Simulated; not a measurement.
Crystal: As.

```xyz
2
Lattice="1.8808 1.0859 3.5141 -1.8808 1.0859 3.5141 0.0000 -2.1718 3.5141" Properties=species:S:1:pos:R:3 pbc="T T T"
As    0.0000    0.0000    2.3825
As    0.0000    0.0000    8.1597
```

Base run:

```yaml
Program: an electronic-structure code
Functional: r2SCAN
Potentials_or_basis: all-electron LAPW, scalar-relativistic
Cutoff: 291 eV (chosen from the basis error)
Basis_error_allowed: 0.001 eV/atom
k_mesh: 9 × 9 × 9
Occupations: fermi-dirac, width 0.05 eV
Spin: no spin polarisation
```

Its results: pressure 1.9 GPa; largest force 0.150 eV/Å.

After a change of settings the same cell gave: pressure 3.7 GPa; largest force 0.426 eV/Å. Which change was it?
A. functional from r2SCAN to PBEsol
B. functional from r2SCAN to PBE
C. functional from r2SCAN to LDA

B.

Run times: 4 timed runs behind this (inputs of 2 atoms) took 24 to 30 s of wall time each, on one thread of Arm Neoverse V1 or Intel Xeon Platinum 8375C (Ice Lake). The hosts were shared, so the times are rough. The program was a development build.
